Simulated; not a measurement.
Runs of the program on SnSb (Stistaite). The structure is trigonal, space group R-3m (No. 166). Conventional cell: a = 4.307 Å, b = 4.307 Å, c = 10.721 Å, α = 90.00°, β = 90.00°, γ = 120.00°. Around Sb (site symmetry -3m) lie 6 Sn at 3.06 Å. Around Sn (site symmetry -3m) lie 6 Sb at 3.06 Å.

```csv
task,level,cell,k mesh,smearing,points for each segment of the path,mesh quality,gap on the mesh (eV),pressure (GPa),relaxed volume (Å³/atom)
band structure,RPBE,as given,8 × 8 × 8,fermi-dirac 0.05 eV,14,not flagged,none,3.2,-
relaxation of cell and atoms,revPBE,relaxed,8 × 8 × 8,fermi-dirac 0.05 eV,-,not flagged,-,0.0,(b)
relaxation of cell and atoms,BLYP+D4,relaxed,8 × 8 × 8,fermi-dirac 0.05 eV,-,not flagged,-,0.0,29.34
band structure,BLYP,as given,8 × 8 × 8,fermi-dirac 0.05 eV,14,not flagged,none,6.0,-
relaxation of cell and atoms,HSEsol,relaxed,4 × 4 × 4,fermi-dirac 0.05 eV,-,coarse,none,0.0,27.51
relaxation of cell and atoms,PBEsol+D3(BJ),relaxed,8 × 8 × 8,fermi-dirac 0.05 eV,-,not flagged,none,0.0,27.06
relaxation of cell and atoms,RPBE+D3(BJ),relaxed,8 × 8 × 8,fermi-dirac 0.05 eV,-,not flagged,none,0.0,(a)
single point,RPBE,as given,8 × 8 × 8,gaussian 0.1 eV,-,not flagged,none,3.2,-
```

Alike in all rows: potentials or basis built-in PAW; no spin polarisation; cutoff (eV) 420.

Task: Estimate the missing entries.

Result: (a) 23.28; (b) 30.26.

Caveats: some runs use coarse meshes; the PAW data sets come from PBE, with cores solved anew for the run's functional, which leaves a small shift of forces and pressure; the plane-wave basis is chosen anew once the cell has moved, so the energies of steps on either side of that aren't comparable (some runs); spin-orbit coupling is left out, which moves the levels of the heavy elements (some runs); pairwise dispersion overbinds metals, which lowers pressure and volume (some runs); the volume moved by over 15 % (some runs); the volume moved by -19 % from the deposited cell, more than functionals usually miss (some runs).

A k mesh can miss the band edges, and the runs leave out spin-orbit coupling on Sb, Sn.

A gap of «none» marks a metal or a gap under the smearing width.

Runs at the PBE level aren't shown here.

Timing: 8 timed runs behind this (inputs of 2 atoms) took 3 s to 1.8 min of wall time each (median 12 s), on 2 threads of Intel Xeon at 2.7 GHz. Of these: RPBE single point, 3 s; RPBE band structure, 5.1 s; BLYP+D4 cell relaxation, 10 s; PBEsol+D3(BJ) cell relaxation, 13 s; RPBE+D3(BJ) cell relaxation, 14 s; HSEsol cell relaxation, 1.8 min. Launch command: `dft run input.yaml --threads 2 --pin off --max-ram 5632MiB --backend cpu --events-out ev --progress --plain --runs-dir out`. The times give a sense of scale, and aren't a controlled comparison. The hosts were shared with other jobs. The program was a development build.
